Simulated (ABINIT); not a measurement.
InP:

```xyz
4
Lattice="4.1681 0.0000 0.0000 -2.0841 3.6097 0.0000 0.0000 0.0000 6.8400" Properties=species:S:1:pos:R:3 pbc="T T T"
In    0.0000    2.4065    0.0013
In    2.0841    1.2032    3.4213
P     0.0000    2.4065    2.5637
P     2.0841    1.2032    5.9837
```

Measurements of this composition are mostly on another form, of space group No. 216.

Base run:

```yaml
Program: ABINIT 10.8.3 (patched build)
Functional: LDA
Potentials_or_basis: JTH PAW LDA v2.0 sp
Cutoff: 544 eV
k_mesh: 7 × 7 × 4
Occupations: fermi-dirac, width 0.05 eV
Spin: no spin polarisation
```

Its results: band gap on the k mesh 0.50 eV, direct.

Question: The run is repeated on the same cell with these changes: functional from LDA to PBEsol; potentials or basis from JTH PAW LDA v2.0 sp to JTH PAW PBE v2.0 sp. What comes out?

Answer: Band gap on the k mesh 0.65 eV, direct.

Caveats: spin-orbit coupling is left out, which moves the levels of the heavy elements; this set keeps more shells in the core, which shifts pressures and gaps.

Wall time of the runs with 4 atoms in the input: LDA band structure, 76 s; PBEsol band structure, 81 s. They ran on one thread of Arm Neoverse V1. Launch command: `abinit run.abi > log 2>&1`. The times give a sense of scale, and aren't a controlled comparison. The hosts were shared, so the times are rough.
